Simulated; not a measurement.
**Defect calculation, host GaAs**

These are results of an electronic-structure code, DFT r2SCAN, scalar-relativistic, plane waves, PAW, not measurements. (500 eV cutoff, 2×2×2 k-mesh, shifted by half a step, Gaussian smearing of 0.01 eV, collinear spin)

Host crystal, relaxed:

```xyz
2
Lattice="0.0000 2.8331 2.8331 2.8331 0.0000 2.8331 2.8331 2.8331 0.0000" Properties=species:S:1:pos:R:3 pbc="T T T"
Ga    0.0000    0.0000    0.0000
As    4.2496    4.2496    4.2496
```

Supercell of 32 atoms, rows in host cell vectors: 1 -3 1; 1 1 1; -3 1 1. Atoms relax at the host's cell from a start displaced at random by 0.06 Å near the defect, so other minima may exist. The cell is small, so energies carry finite-size errors of tenths of an eV. The host's Kohn–Sham gap is 0.96 eV. Atoms are taken from and returned to the elements' standard states. Charged cells are corrected for image charges with the computed static dielectric tensor (mean 13.6) and aligned with the host's potential at far atoms (alignment terms reach 0.07 eV; the program doubts the alignment in some charges, where it is up to 0.07 eV). No band-filling term is added, and the Fermi level counts from the host's valence band top.

With moments and this functional the run may sit in a state above the lowest one. Starting moments were lost in some runs.

The defect is a foreign atom on a Ga site at (0.000, 0.000, 0.000) of the host cell.

```tsv
charge	E_f at the valence band top (eV)	over the neutral state (eV)	moment (μB)	largest move (Å)	atoms near the site
+1	0.20	-0.31	0.00	0.03	4 As at 2.48 Å
0	0.51	0.00	1.00	0.06	4 As at 2.51 Å
-1	1.51	1.00	2.00	0.07	4 As at 2.52 Å
```

Among the charges computed the stable one is +1 at the valence band top, changing to 0 at 0.31 eV. In charge -1 the extra carrier would gain by moving to a band edge of the host, so it isn't bound in the gap.

Which element is it? Judge by the nearest distance in charge 0 and covalent radii.
A. Ba
B. Ti
C. C
D. Cs
E. N

B. The nearest neighbour is As at 2.51 Å, and the summed covalent radii with As are 3.34 Å for Ba, 1.95 Å for C, 3.63 Å for Cs, 1.90 Å for N, 2.79 Å for Ti, so Ti fits best. Bonds can miss such sums by a tenth of an ångström or more.

Cost: 4 runs of about 99 core-minutes in all, on Intel Xeon Platinum 8488C (Sapphire Rapids) (shared hosts).